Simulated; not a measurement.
## NMR crystallography of Li2S with Cs replacing Li: given against relaxed positions

Start: a supercell of Li2S (antifluorite type, Fm-3m) built from a computed structure from the Materials Project (it need not be an observed phase), with all atoms left at the host's positions.

```yaml
crystal:
  lattice:
    - [0.00000, 5.67034, 5.67034]
    - [5.67034, 0.00000, 5.67034]
    - [5.67034, 5.67034, 0.00000]
  atoms:
    - { symbol: Cs, position: [0.37500, 0.37500, 0.37500] }
    - { symbol: Li, position: [0.37500, 0.37500, 0.87500] }
    - { symbol: Li, position: [0.37500, 0.87500, 0.37500] }
    - { symbol: Li, position: [0.37500, 0.87500, 0.87500] }
    - { symbol: Li, position: [0.87500, 0.37500, 0.37500] }
    - { symbol: Li, position: [0.87500, 0.37500, 0.87500] }
    - { symbol: Li, position: [0.87500, 0.87500, 0.37500] }
    - { symbol: Li, position: [0.87500, 0.87500, 0.87500] }
    - { symbol: Li, position: [0.12500, 0.12500, 0.12500] }
    - { symbol: Li, position: [0.12500, 0.12500, 0.62500] }
    - { symbol: Li, position: [0.12500, 0.62500, 0.12500] }
    - { symbol: Li, position: [0.12500, 0.62500, 0.62500] }
    - { symbol: Li, position: [0.62500, 0.12500, 0.12500] }
    - { symbol: Li, position: [0.62500, 0.12500, 0.62500] }
    - { symbol: Li, position: [0.62500, 0.62500, 0.12500] }
    - { symbol: Li, position: [0.62500, 0.62500, 0.62500] }
    - { symbol: S, position: [0.00000, 0.00000, 0.00000] }
    - { symbol: S, position: [0.00000, 0.00000, 0.50000] }
    - { symbol: S, position: [0.00000, 0.50000, 0.00000] }
    - { symbol: S, position: [0.00000, 0.50000, 0.50000] }
    - { symbol: S, position: [0.50000, 0.00000, 0.00000] }
    - { symbol: S, position: [0.50000, 0.00000, 0.50000] }
    - { symbol: S, position: [0.50000, 0.50000, 0.00000] }
    - { symbol: S, position: [0.50000, 0.50000, 0.50000] }
```

Sites (sets of like atoms) are named by element and the number of their first atom in this list.

The numbers come from a DFT calculation (PBE, plane waves and PAW, scalar-relativistic, 420 eV cutoff, Γ-centred 3×3×3 k-points, Fermi–Dirac smearing 0.01 eV).

The largest force at the start is 6.0 eV/Å. Relaxing the ions at fixed cell moves them by 0.322 Å at most (atom 20, S) and 0.142 Å rms. End positions:

```
CELL_PARAMETERS angstrom
0.00000 5.67034 5.67034
5.67034 0.00000 5.67034
5.67034 5.67034 0.00000
ATOMIC_POSITIONS crystal
Cs 0.37500 0.37500 0.37500
Li 0.37899 0.37899 0.87101
Li 0.37899 0.87101 0.37899
Li 0.37899 0.87101 0.87101
Li 0.87101 0.37899 0.37899
Li 0.87101 0.37899 0.87101
Li 0.87101 0.87101 0.37899
Li 0.87500 0.87500 0.87500
Li 0.12500 0.12500 0.12500
Li 0.11624 0.11624 0.63376
Li 0.11624 0.63376 0.11624
Li 0.11624 0.63376 0.63376
Li 0.63376 0.11624 0.11624
Li 0.63376 0.11624 0.63376
Li 0.63376 0.63376 0.11624
Li 0.62500 0.62500 0.62500
S 0.00050 0.00050 0.00050
S 0.00050 0.00050 0.49851
S 0.00050 0.49851 0.00050
S 0.95081 0.51640 0.51640
S 0.49851 0.00050 0.00050
S 0.51640 0.95081 0.51640
S 0.51640 0.51640 0.95081
S 0.51640 0.51640 0.51640
```

```csv
site,atom,moved (Å),first shell before,first shell after,V_zz before (10²¹ V/m²),η before
Cs,1,0.000,4 S at 2.46 Å,4 S at 2.78 Å,0.00,–
Li2,2,0.045,4 S at 2.46 Å,4 S at 2.34–2.48 Å,-0.036,0.37
Li10,10,0.099,4 S at 2.46 Å,4 S at 2.40–2.63 Å; also 5 Li at 2.74–2.84 Å,0.059,0.27
S17,17,0.010,8 Li at 2.46 Å,8 Li at 2.40–2.48 Å,-0.067,0.00
S20,20,0.322,"7 Li at 2.46 Å, 1 Cs at 2.46 Å","4 Li at 2.13–2.34 Å; also 3 Li at 2.63 Å, 1 Cs at 2.78 Å",-5.48,0.00
```

(1) What are V_zz and η after the relaxation?

## Answers

(1) 

| site | atom | V_zz after | η after | change of V_zz |
| --- | --- | --- | --- | --- |
| Cs | 1 | 0.00 | – | 0.00 |
| Li2 | 2 | 0.058 | 0.80 | – |
| Li10 | 10 | 0.10 | 0.46 | +0.04 |
| S17 | 17 | 0.38 | 0.00 | +0.45 |
| S20 | 20 | -7.67 | 0.00 | -2.19 |

The largest change of V_zz along a kept axis is on S20, from -5.48 to -7.67. In per cent, |V_zz| changes by +40 on S (all sites that start above 0.5). V_zz changes sign on S17 (same axis). On Li2 the largest principal value lies along another axis in the second run, so the two V_zz can't be compared directly. Other sites without a gradient aren't listed.

The defect repeats with the cell of 24 atoms, so it feels its images: sites between two images don't show the values beside a lone defect, and zeros or small values of η there can come from the images' arrangement. With these PAW files V_zz is typically within 2 to 3 % of all-electron values, but misses above 10 % occur on Li.
Before: Without spin–orbit coupling (the program notes it for Cs) the gradients can shift by some per cent, and by up to a factor of two, as the program warns. The cell keeps the host's lattice, where the PBE pressure is 11 GPa. The neighbours have not yet relaxed around the defect (largest force 6.0 eV/Å), so the values at and beside it are those of a strained start, not of the defect in a real crystal.
After: The relaxation keeps the site symmetry -43m of the start, so the impurity can't leave its site; a start off the site could end lower. The cell keeps the host's lattice, where the PBE pressure is 8 GPa.

Timing: of two timed runs behind this (inputs of 24 atoms), the shorter took 19 s of wall time and the longer 58 s, on one thread of Arm Neoverse V1. Launch command: `dft run input.yaml --threads 1 --pin off --max-ram 2560MiB --backend cpu --events-out ev --progress --plain --runs-dir out`. The machines were shared, so the times are rough. The program was a development build.
